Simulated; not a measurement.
## Field gradients of H4BrN from run to run

Cell of run 1: a COD entry, taken as it stands.

Space group P4/nmm:1 (No. 129); a = 5.8260, c = 4.1360 Å.

```csv
site,Wyckoff,site symmetry,x,y,z
H,8i,.m.,0.0000,0.1470,0.1470
Br,2c,4mm,0.0000,0.5000,0.4700
N,2a,-4m2,0.0000,0.0000,0.0000
```

One atom of each set is listed.

Relaxed positions (PBE, cell held):

H (0.0000, 0.1472, 0.1440)
Br (0.0000, 0.5000, 0.4251)
N (0.0000, 0.0000, 0.0000)

All runs are DFT with the program (plane waves and PAW, scalar-relativistic unless spin–orbit coupling is named, Γ-centred meshes, Fermi–Dirac smearing where given) in this cell.

Run 1: PBE, atoms as given; 420 eV, 5×5×7 k-points, smearing 0.02 eV.
Run 2: PBE, atoms relaxed; 420 eV, 5×5×7 k-points, smearing 0.02 eV.
Run 3: r2SCAN, at the relaxed atoms; 500 eV, 5×5×7 k-points, smearing 0.02 eV.

```tsv
run	H V_zz (η)	Br V_zz (η)
1	2.56 (0.00)	-1.56 (0.00)
2	2.67 (0.00)	-3.83 (0.00)
3	?	?
```

V_zz in 10²¹ V/m²; 2 of the 3 sets of like atoms are followed.

Task: Estimate the row of run 3.

Result: H: 2.60 (0.00); Br: -3.42 (0.00). It lies nearest to run 2, from whose tensors on these sites it differs by 0.42 at most (largest principal value of the difference, on Br). Taken one at a time, the positions of the atoms (as given or relaxed) move the tensors on these sites by up to 2.27 (largest principal value of the change, on Br), the functional (r2SCAN with its higher cutoff) by 0.42 (Br).

The lattice is static: at room temperature ammonium may turn and average the couplings of its hydrogen. In runs 1, 3 the atoms aren't at the calculated equilibrium (largest force 0.28, 0.39 eV/Å).

Timing: 3 timed runs behind this (inputs of 12 atoms) took 7.2 to 22 s of wall time each, on one thread of Arm Neoverse V1. Launch command: `dft run input.yaml --threads 1 --pin off --max-ram 2560MiB --backend cpu --events-out ev --progress --plain --runs-dir out`. The hosts were shared, and the program was a development build.
